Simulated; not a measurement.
All cells below were computed with PBE (plane-wave PAW, no spin polarisation, atoms fixed as given).

Question: Rank them by band gap on the k mesh, smallest first (a metal counts as zero).
A.
LaGa2 (420 eV, 9×9×8 mesh on the cell that ran, as a rule the primitive one, fermi-dirac 0.1 eV)
```
Ga La
1.0
     4.36652    0.00000    0.00000
    -2.18326    3.78152    0.00000
     0.00000    0.00000    4.46978
Ga La
2 1
Direct
  0.33330 0.66670 0.50000
  0.66660 0.33330 0.50000
  0.00000 0.00000 0.00000
```
B.
KI (420 eV, 6×6×6 mesh on the cell that ran, as a rule the primitive one, cold 0.0519 eV)
```cif
data_structure
_symmetry_space_group_name_H-M 'Fm-3m'
_symmetry_Int_Tables_number 225
_cell_length_a 7.2731
_cell_length_b 7.2731
_cell_length_c 7.2731
_cell_angle_alpha 90.000
_cell_angle_beta 90.000
_cell_angle_gamma 90.000
_cell_volume 384.72
loop_
_atom_site_label
_atom_site_type_symbol
_atom_site_symmetry_multiplicity
_atom_site_Wyckoff_symbol
_atom_site_fract_x
_atom_site_fract_y
_atom_site_fract_z
_atom_site_occupancy
K1 K 4 a 0.00000 0.00000 0.00000 1
I1 I 4 b 0.50000 0.00000 0.00000 1
```
C.
SiSe2 (420 eV, 6×6×6 mesh on the cell that ran, as a rule the primitive one, fermi-dirac 0.1 eV)
Space group Ibam (No. 72). a = 5.935 Å, b = 10.182 Å, c = 5.923 Å, α = 90.00°, β = 90.00°, γ = 90.00°
```tsv
atom	site	symmetry	x	y	z
Se	8j	..m	0.2912	0.3818	0.5000
Si	4a	222	0.0000	0.0000	0.7500
```

Answer: A (metal), C (1.97 eV), B (3.77 eV).

Origins: KI, a known structure type with other elements, at an estimated volume; SiSe2, a known structure type with other elements, at an estimated volume; LaGa2, a database entry at a rescaled volume. Caveats for one or more cells: no spin-orbit coupling, which can shift this gap by tenths of an eV.

Time and hardware: 3 timed runs behind this (inputs of 2 to 6 atoms) took 9.9 to 92 s of wall time each, on one thread (processor not recorded). The program was a development build.
